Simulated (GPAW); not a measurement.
# TePt (R-3m) in GPAW: single point with PBEsol

Aim: the single point of TePt with PBEsol.

Everything below comes from runs of GPAW 26.7.0. Logs are shortened: lines on timing, memory, paths and dates and some standing lists are left out, and cuts for length are marked. The log counts tension as positive stress, the text compression.

**1. The undisturbed crystal**

The structure is trigonal, space group R-3m (No. 166). The conventional cell has a = 3.963 Å, b = 3.963 Å, c = 19.983 Å, α = 90.00°, β = 90.00°, γ = 120.00°. Around Pt (site symmetry 3m) lie 3 Te at 2.59 Å and 3 Pt at 2.72 Å. Around Te (site symmetry 3m) lie 3 Pt at 2.59 Å.

**2. Single point, PBEsol (atoms moved at random, drawn with an rms of 0.05 Å)**

run.py

```python
from ase import Atoms
from ase.dft.bandgap import bandgap
from ase.io import write
from ase.units import GPa
from ase.parallel import parprint
from gpaw import GPAW, PW, setup_paths

setup_paths.insert(0, '.')

atoms = Atoms(['Pt', 'Pt', 'Te', 'Te'],
              cell=[[1.9815661262, 1.1440577364, 6.6610334788],
                    [-1.9815661262, 1.1440577364, 6.6610334788],
                    [0.0, -2.2881154728, 6.6610334788]],
              scaled_positions=[[0.126341, 0.136985, 0.121941],
                                [0.859459, 0.8866, 0.868381],
                                [0.405615, 0.398825, 0.40234],
                                [0.594208, 0.595958, 0.599993]],
              pbc=True)

calc = GPAW(mode=PW(600),
            xc='PBEsol',
            kpts={'size': (8, 8, 8), 'gamma': True},
            occupations={'name': 'fermi-dirac', 'width': 0.05},
            nbands=39,
            convergence={'density': 1e-05, 'energy': 1e-05},
            maxiter=150,
            txt='gpaw.txt')
atoms.calc = calc
energy = atoms.get_potential_energy()
forces = atoms.get_forces()
stress = atoms.get_stress()
calc.write('gs.gpw')
write('result.traj', atoms)
parprint(f'Energy: {energy:.6f} eV')
parprint('Forces (eV/A):')
parprint(forces.round(4))
parprint('Stress (GPa):', (stress / GPa).round(3))
parprint('Fermi level:', round(calc.get_fermi_level(), 4), 'eV')
parprint(f'Gap: {bandgap(calc)[0]:.4f} eV, direct: {bandgap(calc, direct=True)[0]:.4f} eV')
```

Potentials or basis: PAW data sets generated in the run's folder for this functional, pw.

Started as:

```bash
$ gpaw-setup -f PBEsol Pt Te
$ OMP_NUM_THREADS=1 mpirun -n 4 gpaw python run.py
```

gpaw.txt:

```text
__  _  _
 | _ |_)|_||  |
 |__||  | ||/\| - 26.7.0

Input parameters:
  mode=PW(ecut=600.0),
  convergence={'density': 1e-05, 'energy': 1e-05},
  kpts=MonkhorstPack(size=(8, 8, 8), gamma=True),
  maxiter=150,
  nbands=39,
  occupations=Occupations(name='fermi-dirac', width=0.05),
  xc=XC(name='PBEsol')

Diagonalizing LCAO Hamiltonian
Converting LCAO to pw mode

       Pt

       Te

       Te

       Pt

Atoms  # Å, Bohr magnetons
|   | symbol |         x |         y |         z |    initial magnetic moments |
|---|--------|-----------|-----------|-----------|-----------------------------|
| 0 |     Pt | -0.021092 |  0.022245 |  2.566276 | ( 0.0000,  0.0000,  0.0000) |
| 1 |     Pt | -0.053782 |  0.010636 | 17.414872 | ( 0.0000,  0.0000,  0.0000) |
| 2 |     Te |  0.013455 | -0.000275 |  8.038402 | ( 0.0000,  0.0000,  0.0000) |
| 3 |     Te | -0.003468 | -0.011235 | 11.924309 | ( 0.0000,  0.0000,  0.0000) |

Unit cell  # Å
| periodic |         x |         y |        z |  lengths |    angles |
|----------|-----------|-----------|----------|----------|-----------|
|      yes |  1.981566 |  1.144058 | 6.661033 | 7.043070 | 32.681558 |
|      yes | -1.981566 |  1.144058 | 6.661033 | 7.043070 | 32.681558 |
|      yes |  0.000000 | -2.288115 | 6.661033 | 7.043070 | 32.681558 |

Number of symmetries: 1
Symmetry operations  # r_c * U_cc + t_c -> r_c
|   | kind |            matrix            |
|---|------|------------------------------|
| 0 |  E   |  1, 0, 0,  0, 1, 0,  0, 0, 1 |

BZ-sampling:
  Number of BZ points: 512
  Number of IBZ points: 260

  Monkhorst-Pack size: [8, 8, 8]
  Monkhorst-Pack shift: [0.0625, 0.0625, 0.0625]

K-points  # in reciprocal-cell coordinates
|     |                                coordinates |     weight |
|-----|--------------------------------------------|------------|
|   0 | (  0.00000000,   0.00000000,   0.00000000) | 0.00195312 |
|   1 | (  0.00000000,   0.00000000,   0.12500000) | 0.00390625 |
|   2 | (  0.00000000,   0.00000000,   0.25000000) | 0.00390625 |
|   3 | (  0.00000000,   0.00000000,   0.37500000) | 0.00390625 |
|   4 | (  0.00000000,   0.00000000,   0.50000000) | 0.00195312 |
|   5 | (  0.00000000,   0.12500000,  -0.37500000) | 0.00390625 |
|   6 | (  0.00000000,   0.12500000,  -0.25000000) | 0.00390625 |
|   7 | (  0.00000000,   0.12500000,  -0.12500000) | 0.00390625 |
|   8 | (  0.00000000,   0.12500000,   0.00000000) | 0.00390625 |
|   9 | (  0.00000000,   0.12500000,   0.12500000) | 0.00390625 |
| ... |                                            |            |
| 259 | (  0.50000000,   0.50000000,   0.50000000) | 0.00195312 |

Plane wave coefficients: 3041
Cutoff: 600.0 eV

Spin-components: 1 (collinear spins)
Bands:           39
Projectors:      22
Spin-degeneracy: 2
Datatype:        complex128

Parallelization:
  kpt:    4
  domain: 1
  band:   1

Density:
  Valence electrons: 44.0
  Components: 1
  Grid points: [40 40 40]
  Charge: 0.0  # |e|

Potential:
  Grid points: [40 40 40]

species:
  Pt:
    name:    Platinum
    Z:       78.0
    valence: 16
    core:    62
    charge:  0.0  # [|e|]
    compensation charges:
      type: gauss
      rc: 0.41  # [Å]
      lmax: 2
    cutoffs:
      filter: 2.26  # [Å]
      core: 2.26  # [Å]
    projectors
    | kind |    occ | energy [eV] | rcut [Å] |
    |------|--------|-------------|----------|
    |   6s |  1.000 |      -5.666 |    1.307 |
    |   5p |  6.000 |     -56.073 |    1.371 |
    |   6p |  0.000 |      -0.783 |    1.371 |
    |   5d |  9.000 |      -6.179 |    1.307 |
    |    s |        |      21.545 |    1.307 |
    |    d |        |      21.032 |    1.307 |

    Using partial waves for Pt as LCAO basis

  Te:
    name:    Tellurium
    Z:       52.0
    valence: 6
    core:    46
    charge:  0.0  # [|e|]
    compensation charges:
      type: gauss
      rc: 0.36  # [Å]
      lmax: 2
    cutoffs:
      filter: 2.09  # [Å]
      core: 3.17  # [Å]
    projectors
    | kind |    occ | energy [eV] | rcut [Å] |
    |------|--------|-------------|----------|
    |   5s |  2.000 |     -15.132 |    1.180 |
    |   5p |  4.000 |      -5.970 |    1.196 |
    |    s |        |      12.080 |    1.180 |
    |    p |        |      21.241 |    1.196 |
    |    d |        |       0.000 |    1.238 |

    Using partial waves for Te as LCAO basis

Reference energy: -1369894.999159  # eV

eigensolver:
  PPCG
  Converge bands: occupied
  niter=2

density mixing:
  MSR1-Mixer
  Pratt-step length: 0.05
  Maximum mixing coefficient: 0.75
  Old densities: 10
  SVD Regularization: 0.005
  Good broyden scale: 1.0
  Trust region scale: 1.0
  Backstep threshold: 4.0
  History deletion threshold: 6.0
  Fourier metric: weight=20.0, sigma=0.015

occupation numbers:
  Fermi-Dirac:
    width: 0.0500  # eV

poisson solver:
  ecut: 4800.0  # eV

xc functional:
  name: PBEsol with 2 nearest neighbor stencil

convergence criteria:
- Maximum integral of absolute [dens]ity change: 1e-05 electrons / valence electron
- Maximum [total energy] change in last 3 cyles: 1e-05 eV / valence electron
- Maximum integral of absolute [eigenst]ate change: 4e-08 eV^2 / valence electron
maximum number of iterations: 150

SCF iterations
|iter     | |      energy | eigst |  dens |
|---------|-|-------------|-------|-------|
|iter:   1| |  -23.757448 | +0.52 |       |
|iter:   2| |  -23.831403 | -1.38 | -1.21 |
|iter:   3| |  -23.850898 | -1.30 | -1.22 |
|iter:   4| |  -23.227104 | -1.82 | -1.30 |
|iter:   5| |  -23.158715 | -2.54 | -1.83 |
|iter:   6| |  -23.145160 | -3.51 | -2.08 |
|iter:   7| |  -23.145273 | -4.38 | -2.71 |
|iter:   8| |  -23.144670 | -4.77 | -2.85 |
|iter:   9| |  -23.144703 | -5.82 | -3.56 |
|iter:  10| |  -23.144710c| -6.38 | -3.97 |
|iter:  11| |  -23.144710c| -7.83c| -4.56 |
|iter:  12| |  -23.144710c| -7.42c| -4.81 |
|iter:  13| |  -23.144710c| -7.88c| -5.26c|

Converged in 13 steps
Energy contributions relative to reference atoms: (reference = -1369894.999159)

Energy contributions:
  Kinetic:          -4.035634
  Coulomb:           1.201719
  Zero:             -1.045434
  External:          0.000000
  Xc:              -19.257118
  Entropy:          -0.016488
  Spinorbit:         0.000000
  ----------------------------
  Free energy:     -23.152954
  Extrapolated:    -23.144710

dipole moment: (-0.822772, 0.346562, -0.061299)  # |e|*Ang

Fermi level: 8.430
Eigenvalues  # (at kpt = [0.000, 0.000, 0.000])
| band index |      eig [eV] | occ [0-2] |
|------------|---------------|-----------|
|          0 |       -44.499 |     2.000 |
|        ... |               |           |
|         11 |         3.497 |     2.000 |
|         12 |         3.516 |     2.000 |
|         13 |         4.012 |     2.000 |
|         14 |         5.270 |     2.000 |
|         15 |         5.346 |     2.000 |
|         16 |         6.236 |     2.000 |
[... 8 lines left out ...]
|         25 |        12.958 |     0.000 |
|         26 |        14.342 |     0.000 |
|        ... |               |           |
|         38 |        20.414 |     0.000 |

No gap
No difference between direct/indirect transitions

Forces  # eV/Ang
|        x |        y |        z |
|----------|----------|----------|
|  0.11432 | -0.22060 |  0.52197 |  # Pt   0
|  0.56811 | -0.14368 | -0.65554 |  # Pt   1
| -0.26174 |  0.16192 | -0.24467 |  # Te   2
| -0.42069 |  0.20237 |  0.37828 |  # Te   3

Stress tensor  # eV/Ang^3
|         x |         y |         z |
|-----------|-----------|-----------|
| -0.000131 |  0.000357 | -0.000342 |
|  0.000357 |  0.001618 | -0.001361 |
| -0.000342 | -0.001361 |  0.003207 |

# Writing to gs.gpw (mode='')
```

It took 6.5 min on 4 MPI ranks of Arm Neoverse V1, shared host; peak memory 0.43 GiB.

Results:

```
Free energy            : -23.1530 eV
Pressure               : -0.3 GPa
Largest force          : 0.879 eV/Å
Band gap on the k mesh : none (metal or under the smearing width)
```

Forces in eV/Å, atoms in the order of the input:
```
Pt   0.114 -0.221  0.522
Pt   0.568 -0.144 -0.656
Te  -0.262  0.162 -0.245
Te  -0.421  0.202  0.378
```

Levels at points of the mesh, in eV from the Fermi level:
| k point | band 19 | band 20 | band 21 | band 22 | band 23 | band 24 | band 25 | band 26 |
| --- | --- | --- | --- | --- | --- | --- | --- | --- |
| (0.00, 0.00, 0.00) | -1.82 | 0.77 | 0.79 | 0.93 | 1.39 | 2.89 | 2.90 | 4.53 |
| (0.00, 0.00, 0.50) | -2.61 | -2.04 | -2.01 | -1.07 | 0.29 | 1.37 | 2.02 | 3.82 |
| (0.00, 0.50, 0.00) | -2.65 | -2.03 | -2.01 | -1.10 | 0.28 | 1.37 | 2.00 | 3.84 |
| (0.00, 0.50, 0.50) | -2.57 | -2.04 | -1.71 | -1.27 | -1.14 | 2.46 | 3.84 | 4.74 |
| (0.50, 0.00, 0.00) | -2.57 | -2.08 | -2.00 | -1.07 | 0.30 | 1.34 | 2.06 | 3.78 |
| (0.50, 0.00, 0.50) | -2.60 | -2.00 | -1.73 | -1.29 | -1.14 | 2.46 | 3.72 | 4.75 |
| (0.50, 0.50, 0.00) | -2.59 | -2.01 | -1.72 | -1.28 | -1.14 | 2.46 | 3.73 | 4.74 |
| (0.50, 0.50, 0.50) | -1.78 | -1.52 | 1.29 | 1.33 | 2.01 | 2.03 | 3.56 | 4.51 |

Caveat: the program warned that so skewed a cell can give wrong results. Spin-orbit coupling is left out, which matters for the levels of Pt, Te.
